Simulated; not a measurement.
# HfS2 (P-3m1): reference runs

Aim: a first look at HfS2 with PBEsol, on the cell as given.

All numbers are computed with an electronic-structure code; they aren't measurements. Logs are shortened: lines on timing, memory, paths and dates and some standing lists are left out, and cuts for length are marked.

**1. The structure**

It takes space group P-3m1 (No. 164, trigonal). The conventional cell has a = 3.640 Å, b = 3.640 Å, c = 6.056 Å, α = 90.00°, β = 90.00°, γ = 120.00°. Hf (site symmetry -3m) has 6 S at 2.54 Å as nearest neighbours. S (site symmetry 3m) is surrounded by 3 Hf at 2.54 Å.

The cell is a database's computed one.

**2. Single point, PBEsol**

File input.yaml:

```yaml
crystal:
  lattice:
    - [3.63966418, 0.0, 0.0]
    - [-1.81983209, 3.1520416411, 0.0]
    - [0.0, 0.0, 6.05556247]
  atoms:
    - { symbol: Hf, position: [0.0, 0.0, 0.0] }
    - { symbol: S, position: [0.3333333333, 0.6666666667, 0.23604795] }
    - { symbol: S, position: [0.6666666667, 0.3333333333, 0.76395205] }
kpoints:
  mp_grid: { grid: [8, 8, 5] }
scf:
  occupations: { method: fermi_dirac, width: 0.05 }
hamiltonian:
  xc: pbesol
  pseudopotentials: { kind: all_electron, lapw: { basis_error: 0.001 } }
output:
  forces: true
  stress: true
  eigenvalues: true
  populations: true
```

Potentials or basis: all-electron LAPW, scalar-relativistic.

Command:

```sh
$ dft run input.yaml --threads 2 --pin off --max-ram 8192MiB --backend cpu --events-out ev --progress --plain --runs-dir out
```

Output:

```text
Warning: RAYON_NUM_THREADS=2 ignored (pool sized by the plan → 2); use --threads N
Hf: projections on atomic orbitals take those of the free atom 1s2 2s2 2p6 3s2 3p6 3d10 4s2 4p6 4d10 4f14 5s2 5p6 5d2 6s2, of charge +0.00 (hamiltonian.pseudopotentials.projection_atoms)
S: projections on atomic orbitals take those of the free atom 1s2 2s2 2p6 3s2 3p4, of charge +0.00 (hamiltonian.pseudopotentials.projection_atoms)
LAPW: plane waves up to 8.176 Å⁻¹, error target 1.0e-3 eV per atom; small_component_spin mean_spin; S in spheres of 1.081 Å, 14 of its electrons in bands, Dirac shells []; Hf in spheres of 1.461 Å, 36 of its electrons in bands, Dirac shells [] (how accurate: hamiltonian.pseudopotentials.lapw.basis_error, Limitations)
Engine: dft, x86_64-unknown-linux-gnu
Pseudopotentials: kind: all_electron
Pseudopotential: Hf, LAPW, valence charge 36, lapw/all_electron/scalar/gaussian/Hf, Koelling and Harmon's equation, gaussian nucleus
Pseudopotential: S, LAPW, valence charge 14, lapw/all_electron/scalar/gaussian/S, Koelling and Harmon's equation, gaussian nucleus
Functional definition: PBEsol
  exchange = pbesol_x
  correlation = pbesol_c
Crystal: 3 atoms, lattice volume = 69.472 Å³
Basis set: ecut = 254.68204262599974 eV, 651 PW (Γ), exchange–correlation at level 2
Bands: 39, of which v1, the nominal top of the filled ones, is band 32 counted from 1 (31 counted from 0)
Symmetry: 12 space group operations
Space group: P-3m1 (ITA 164), of the structure as read, at distance tolerance 4.1e-5 Å
k-points: 40 of 320
Non-local potential: Hf, projectors of the file, none
Non-local potential: S, projectors of the file, none
Initial density: superposition of atomic densities (chi_scale 0.1, normalization cell, long waves kept (reshape's long-wave potential 0.18 eV rms))
Initial wavefunctions: plane waves of lowest kinetic energy (no species holds an atomic orbital)
Functional: x = pbesol(κ = 0.804, μ = 0.12345679012345678), c = pbesol(β = 0.046)
iter 1 solved again at ethr=3.32e-3 eV; its pass at ethr=1.00e-1 eV (dr2=2.13e0 eV) is discarded
SCF iter   1: F=—  HF=-431823.554599 eV  |F-HF|=—  |Δ(HF+E_count)|=         —  Δρ=4.55e-2  dr2=2.13e0  ethr=3.32e-3  ⟨swp⟩=2.0  Hψ=10396  notcnv=0
preconditioner: auto → Resta (q_TF=auto, 2.691 Å⁻¹)  ε∞=3.6  [insulator: Δε(μ)=2.045 eV  Ē_g=16.449 eV  σ=0.050 eV  W_gap=1.00  n_scr=22 (ndim 8)  ℏωp=26.7 eV  f_vac=0.178  D(μ)=0.00/eV (n_scr^D=0)  ε∞_Penn≈3.6]
SCF iter   2: F=—  HF=-431822.799004 eV  |F-HF|=—  |Δ(HF+E_count)|=   7.56e-1  Δρ=1.74e-2  dr2=3.24e-1  ethr=3.32e-3  ⟨swp⟩=3.0  Hψ=4751  notcnv=0
SCF iter   3: F=—  HF=-431822.736179 eV  |F-HF|=—  |Δ(HF+E_count)|=   6.28e-2  Δρ=1.08e-2  dr2=1.08e-1  ethr=5.06e-4  ⟨swp⟩=2.4  Hψ=4701  notcnv=0
SCF iter   4: F=—  HF=-431822.716219 eV  |F-HF|=—  |Δ(HF+E_count)|=         —  Δρ=3.83e-3  dr2=1.23e-2  ethr=1.68e-4  ⟨swp⟩=2.0  Hψ=4677  notcnv=0
the basis was enlarged: its passes take 271.2 KiB over the memory plan, 2 of 2 planned eigensolver slots
SCF iter   5: F=—  HF=-431822.711082 eV  |F-HF|=—  |Δ(HF+E_count)|=   5.14e-3  Δρ=1.28e-3  dr2=1.39e-3  ethr=1.93e-5  ⟨swp⟩=2.0  Hψ=4401  notcnv=0
iter 6 solved again at ethr=1.75e-7 eV; its pass at ethr=2.17e-6 eV (dr2=1.12e-4 eV) is discarded
SCF iter   6: F=—  HF=-431822.711808 eV  |F-HF|=—  |Δ(HF+E_count)|=   7.26e-4  Δρ=3.74e-4  dr2=1.13e-4  ethr=1.75e-7  ⟨swp⟩=2.0  Hψ=7573  notcnv=0
SCF iter   7: F=—  HF=-431822.711990 eV  |F-HF|=—  |Δ(HF+E_count)|=   1.82e-4  Δρ=8.29e-5  dr2=8.77e-6  ethr=1.75e-7  ⟨swp⟩=3.0  Hψ=4620  notcnv=0
SCF iter   8: F=—  HF=-431822.712009 eV  |F-HF|=—  |Δ(HF+E_count)|=   1.85e-5  Δρ=2.29e-5  dr2=5.81e-7  ethr=1.37e-8  ⟨swp⟩=3.0  Hψ=4716  notcnv=0
SCF iter   9: F=-431822.712011 eV  HF=-431822.712011 eV  |F-HF|=7.56e-8  |Δ(HF+E_count)|=   1.61e-6  Δρ=6.70e-6  dr2=5.01e-8  ethr=9.09e-10  ⟨swp⟩=3.0  Hψ=4691  notcnv=0
SCF 1 converged in 9 iterations: F = -431822.712011 eV  dr2 = 5.01e-8
SCF converged after 9 iterations
Free energy (F): -431822.712011 eV
Harris-Foulkes:  -431822.712011 eV  (|F-HF|=7.56e-8)
Internal energy: -431822.712010 eV  (E = F + TS)
E sigma→0 (E₀):  -431822.712010 eV
Entropy (-TS):   -0.000001 eV (-0.000 meV/atom)
Fermi energy:    9.492161 eV
--- Per-component energies (eV) ---
  E_band       = -4594.218401
  E_kinetic    = 478086.107179
  E_xc         = -9651.523225
  E_electrostatic = -900257.295963  (all electrons and nuclei)
  E_smearing   = -0.000001  (= −TS)
  E_closure    = 0.000000  (closes the sum)
  E_atoms      = -431801.364834  (free atoms, spherical and without spin; not in F)
  Σ components = -431822.712011   (vs F -431822.712011, Δ=0.00e0)
  Basis errors (estimates in eV, not in F): energy 4.8e-4 per atom: plane waves 4.4e-4 (2.6e-4 summed), levels above the bands 1.6e-68, relativity 2.0e-8, radial functions 3.3e-5, core shells 1.4e-6; eigenvalues (radial functions only) 2.2e-6; not estimated: angular momenta, meshes, grids; target (lapw.basis_error) 1.0e-3; muffin-tin radii S 1.081 Å, Hf 1.461 Å
--- Forces (eV/Å), atoms counted from 1 ---
  atom   1  Hf    -0.00000000    -0.00000000     0.00000000
  atom   2  S      0.00000000     0.00000000    -0.01032871
  atom   3  S     -0.00000000    -0.00000000     0.01032871
  max |Σ_I F_I| component: 9.25e-18 eV/Å
--- Stress (GPa, compression-positive) ---
       -1.997420      -0.000000       0.000000
        0.000000      -1.997420       0.000000
        0.000000       0.000000      -0.321780
  P = ⅓ Tr σ = -1.4389 GPa (-14.389 kbar)
--- Band table (eV; the first three rows and the last of 40) ---
  k-point 0: bands = ["-195.0536", "-195.0536", "-192.2502", "-192.2496", "-192.2496", "-192.2237", "-192.2237", "-140.1042", "-140.1042", "-140.1041", "-140.1041", "-140.1013", "-140.1013", "-52.9806", "-21.6722", "-21.5588", "-21.5588", "-4.0806", "-3.1269", "-2.9598", "-2.9400", "-2.9400", "-2.9323", "-2.9323", "-2.9182", "-2.2128", "4.3236", "6.1507", "6.1507", "8.8747", "8.9074", "8.9074", "10.8764", "10.8764", "11.5540", "14.2607", "14.4772", "14.4772", "14.6736"]
  k-point 1: bands = ["-195.0536", "-195.0536", "-192.2502", "-192.2496", "-192.2496", "-192.2237", "-192.2237", "-140.1042", "-140.1042", "-140.1041", "-140.1041", "-140.1013", "-140.1013", "-52.9806", "-21.6723", "-21.5588", "-21.5588", "-4.0309", "-3.1414", "-2.9598", "-2.9400", "-2.9400", "-2.9323", "-2.9323", "-2.9182", "-2.2917", "4.5760", "6.1595", "6.1595", "8.3425", "8.8759", "8.8759", "10.8659", "10.8659", "11.6869", "14.5825", "14.5825", "14.6731", "14.8784"]
  k-point 2: bands = ["-195.0536", "-195.0536", "-192.2502", "-192.2496", "-192.2496", "-192.2237", "-192.2237", "-140.1042", "-140.1042", "-140.1042", "-140.1042", "-140.1013", "-140.1013", "-52.9806", "-21.6724", "-21.5588", "-21.5588", "-3.9372", "-3.1759", "-2.9599", "-2.9400", "-2.9400", "-2.9323", "-2.9323", "-2.9182", "-2.4186", "5.1118", "6.1740", "6.1740", "7.4745", "8.8257", "8.8257", "10.8487", "10.8487", "11.7941", "14.7651", "14.7651", "14.9567", "15.8838"]
  k-point 39: bands = ["-195.0536", "-195.0536", "-192.2502", "-192.2496", "-192.2496", "-192.2237", "-192.2237", "-140.1041", "-140.1041", "-140.1041", "-140.1041", "-140.1013", "-140.1013", "-52.9737", "-21.7162", "-21.6636", "-21.6304", "-3.0516", "-3.0183", "-2.9485", "-2.9440", "-2.9420", "-2.9380", "-2.9233", "-2.5229", "-2.3150", "4.7344", "5.3440", "5.8050", "6.7398", "7.0697", "7.3986", "11.3603", "12.3619", "12.5935", "14.5890", "15.5481", "16.5659", "17.0610"]
--- Löwdin populations: 3 sites ---
  site symbol       q [e]
     0     Hf     71.2537
     1      S     16.3029
     2      S     16.3029
  spilling = 0.001350 (of n_electrons = 104.000000)
```

Wall time 21 s (2 threads of Intel Xeon at 2.50GHz (Skylake/Cascade Lake), shared host); peak memory 0.43 GiB.

What came out:

```yaml
Free_energy: -431822.7120 eV
Pressure: -1.4 GPa
Largest_force: 0.010 eV/Å
Band_gap_on_the_k_mesh: 1.11 eV, indirect (least direct gap 1.84 eV)
Loewdin_charges: Hf +0.75; S -0.30 e
```

Forces in eV/Å, atoms in the order of the input:
```
Hf   0.000  0.000  0.000
S    0.000  0.000 -0.010
S    0.000  0.000  0.010
```

Caveat: spin-orbit coupling is left out, which moves the levels of the heavy elements; an odd mesh through Γ misses points on the zone boundary, where band edges often lie; this functional lacks dispersion, which binds the layers, so the pressure and a relaxed spacing across them are unreliable.

**3. Against experiment**

Step 2. The gap isn't set beside the measured one, since this odd mesh misses points on the zone boundary.
